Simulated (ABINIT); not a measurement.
A run of ABINIT 10.8.3 (patched build) is set up as follows.

Contents of run.abi:

```
pp_dirpath "./"
pseudos "As.upf, Ti.upf"

acell 6.9545464664 6.9545464664 11.3830809715
rprim
     1.0000000000     0.0000000000     0.0000000000
    -0.5000000000     0.8660254038     0.0000000000
     0.0000000000     0.0000000000     1.0000000000
ntypat 2
znucl 33 22
natom 4
typat 1 1 2 2
chkprim 0
chksymtnons 0
tolsym 1.0e-6
xred
            1/3            2/3            1/4
            2/3            1/3            3/4
            0.0            0.0            0.0
            0.0            0.0            1/2

ecut 42.0
ecutsm 0.5

kptopt 1
ngkpt 6 6 4
nshiftk 1
shiftk 0.0 0.0 0.0

ixc 7

nband 33
occopt 3
tsmear 0.05 eV

nstep 80
tolvrs 1.0e-12

iomode 3
prteig 0
prtebands 0
prtwf 0
prtden 0

ionmov 2
optcell 2
ntime 50
tolmxf 2.0e-5
dilatmx 1.08
```

Potentials or basis: PseudoDojo NC SR LDA v0.4.1 standard.

The run is started by

```console
$ mpirun --bind-to none -np 4 abinit run.abi > log 2>&1
```

(1) What does it give for the relaxed volume?

(2) Predict the band gap on the k mesh.

(3) What does it give for the relaxed cell?

(4) Predict the space group after relaxing (to 0.05 Å).

Results:

(1) 16.65 Å³/atom.

(2) none (metal or under the smearing width).

(3) a = 3.578 Å, b = 3.578 Å, c = 6.006 Å, α = 90.00°, β = 90.00°, γ = 120.00°.

(4) P6_3/mmc (No. 194).

A run of the LDA cell relaxation behind this (4 atoms in its input) needed 13 min of wall time on 4 MPI ranks of Arm Neoverse V1. The host was shared with other jobs.
